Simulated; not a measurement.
# AlN: pressure and energy above lowest point against volume scale

Free energy against uniform scaling of the volume at fixed shape and fractions; periodic cell, basis, potentials, k mesh and filling as listed. The results are calculated, by an electronic-structure code.

The cell before it is scaled or strained (space group P6_3/mmc, No. 194):
```
AlN
1.0
      3.3121     0.0000     0.0000
     -1.6561     2.8684     0.0000
      0.0000     0.0000     4.1876
Al N
2 2
Direct
  0.33333 0.66667 0.75000
  0.66667 0.33333 0.25000
  0.33333 0.66667 0.25000
  0.66667 0.33333 0.75000
```

Settings of every row: functional r2SCAN; dispersion none; potentials PAW; wave cutoff 600 eV; density cutoff 2400 eV; k mesh 12x12x6; k shift 0x0x0; occupations fixed; smearing width 0 eV; spin none.

Limits: the cell comes from a prototype or a list of computed structures and needn't be the stable phase.

| row | volume scale | V (Å³/atom) | pressure (GPa) | energy above lowest point (meV/atom) |
| --- | --- | --- | --- | --- |
| 1 | 0.92 | 9.15 | 15.25 | 25.6 |
| 2 | 0.9467 | 9.416 | ? | ? |
| 3 | 0.9733 | 9.68 | 0.83 | 0 |
| 4 | 1 | 9.946 | -5.07 | 3.6 |
| 5 | 1.0267 | 10.212 | -10.24 | 16.4 |
| 6 | 1.0533 | 10.476 | -14.76 | 37.2 |
| 7 | 1.08 | 10.742 | -18.72 | 64.9 |

Question: what pressure and energy above lowest point should row 2 give?

Worked fit of pressure. Take u = (V_r/V)^(2/3) − 1 with V_r = 10.079 Å³ an atom, which is twice the finite (Eulerian) strain; such expansions in the strain, on which the Birch-Murnaghan equation of state is built, carry the rest volume and the bulk modulus. The shown rows have u = 0.06659, 0.02729, 0.0089, -0.0087, -0.02543, -0.04158. Least squares give pressure = −7.747 + 293.86 × u + 739.3 × u² + 505 × u³ GPa; a parabola predicts inner rows, each left out in turn, worse (root mean square 0.027 against 0.015 GPa). The rows lie off it by 0.00, 0.00, 0.00, 0.01, -0.01, 0.00. The pressure vanishes at u = 0.0248, or V = 9.715 Å³ an atom, and there the bulk modulus at fixed shape and fractions is B = −V dP/dV = (2/3)(1 + u) dP/du = 226 GPa. Letting shape and atoms relax would as a rule lower it, by much in layered, chain or molecular crystals. The withheld row has u = 0.04641, so the fit gives −7.747 + 293.86 × (0.04641) + 739.3 × (0.04641)² + 505 × (0.04641)³ = 7.53 GPa.

The calculation gave 7.56 GPa. The fit lies 0.03 GPa (0.088 % of the column's range) below it; its largest miss of a shown row is 0.01 GPa.

Worked fit of energy above lowest point. Take u = (V_r/V)^(2/3) − 1 with V_r = 10.079 Å³ an atom, which is twice the finite (Eulerian) strain; such expansions in the strain, on which the Birch-Murnaghan equation of state is built, carry the rest volume and the bulk modulus. The shown rows have u = 0.06659, 0.02729, 0.0089, -0.0087, -0.02543, -0.04158. Least squares give energy above lowest point = 8.97 − 732.4 × u + 14750 × u² meV/atom; a straight line predicts inner rows, each left out in turn, worse (root mean square 18 against 0.069 meV/atom). The rows lie off it by 0.0, 0.0, 0.0, -0.1, 0.1, 0.0. Its lowest point lies at u = 0.0248, or V = 9.715 Å³ an atom, and the curvature there gives the bulk modulus at fixed shape and fractions, B = (4/9)(1 + u)² E″(u)/V = 227 GPa. Letting shape and atoms relax would as a rule lower it, by much in layered, chain or molecular crystals. The withheld row has u = 0.04641, so the fit gives 8.97 − 732.4 × (0.04641) + 14750 × (0.04641)² = 6.7 meV/atom.

The calculation gave 6.8 meV/atom. The fit lies 0.1 meV/atom (1.5 % of the value, 0.15 % of the column's range) below it, one unit of the last digit.

Timing: 7 timed runs behind this (inputs of 4 atoms) took 5.5 to 6.5 s of wall time each (median 6.1 s), on one thread of Arm Neoverse V2. The hosts were shared, so the times are rough. The program was a development build.
